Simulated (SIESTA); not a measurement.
The system is NiO2.

```
Ni O
1.0
     2.91215    0.00000    0.00000
    -1.45608    2.52200    0.00000
     0.00000    0.00000   10.55527
Ni O
2 4
Direct
  0.00000 0.00000 0.50000
  0.00000 0.00000 0.00000
  0.33333 0.66667 0.58908
  0.33333 0.66667 0.91092
  0.66667 0.33333 0.41092
  0.66667 0.33333 0.08908
```

The cell comes from a database or a generator and needn't be the stable form of this composition.

```yaml
Program: SIESTA 5.4.2
Task: single point
Functional: PBE
Potentials_or_basis: PseudoDojo 0.4 standard (PBE files)
Basis: DZP (energy shift 0.003 Ry; two zetas on semicore shells)
Grid_cutoff: 800 Ry
Energy_shift: 0.003 Ry
k_mesh: 10 × 10 × 3
Occupations: fermi-dirac, width 0.05 eV
Spin: collinear spin, ferromagnetic start
Starting_moments: "[1.0, 1.0, 0.0, 0.0, 0.0, 0.0] μB"
```

On this cell: pressure -8.1 GPa; largest force 0.302 eV/Å; net moment 0.00 μB per cell; band gap on the k mesh 0.88 eV, indirect (least direct gap 1.18 eV).

The same run follows on a disturbed copy (atoms moved at random, drawn with an rms of 0.05 Å):

```
Ni O
1.0
     2.91215    0.00000    0.00000
    -1.45608    2.52200    0.00000
     0.00000    0.00000   10.55527
Ni O
2 4
Direct
  0.00373 0.00031 0.50384
  0.97408 0.99391 0.00474
  0.33176 0.65325 0.59020
  0.32784 0.67864 0.91586
  0.66656 0.32333 0.41113
  0.66367 0.33590 0.09284
```

Q: What does the disturbed cell give?

A: The energy moves by +9.0 meV/atom; pressure -7.8 GPa; largest force 1.057 eV/Å; net moment 0.00 μB per cell; band gap on the k mesh 0.87 eV, indirect (least direct gap 1.16 eV).

Forces on the atoms (eV/Å):
```
Ni   0.075 -0.554 -0.897
Ni   0.799  0.587 -0.102
O   -0.043  0.353  0.092
O   -0.299 -0.431  0.218
O   -0.032  0.199  0.811
O   -0.500 -0.155 -0.121
```

Stress tensor (GPa, compression positive):
```
-10.20  -0.06  -0.40
 -0.06 -10.23   0.80
 -0.40   0.80  -2.91
```

Caveats: short orbitals over semicore shells can move pressures by several GPa; an odd mesh through Γ misses points on the zone boundary, where band edges often lie; the basis of atomic orbitals isn't converged, which shifts pressures, moduli and gaps.

Of two timed runs behind this (PBE single point; inputs of 6 atoms), the shorter took 2.7 min of wall time and the longer 3.9 min, on one thread of Intel Xeon Platinum 8488C (Sapphire Rapids). Launch command of the longer: `siesta < NiO2.fdf > NiO2.out 2>&1`. The hosts were shared with other jobs.
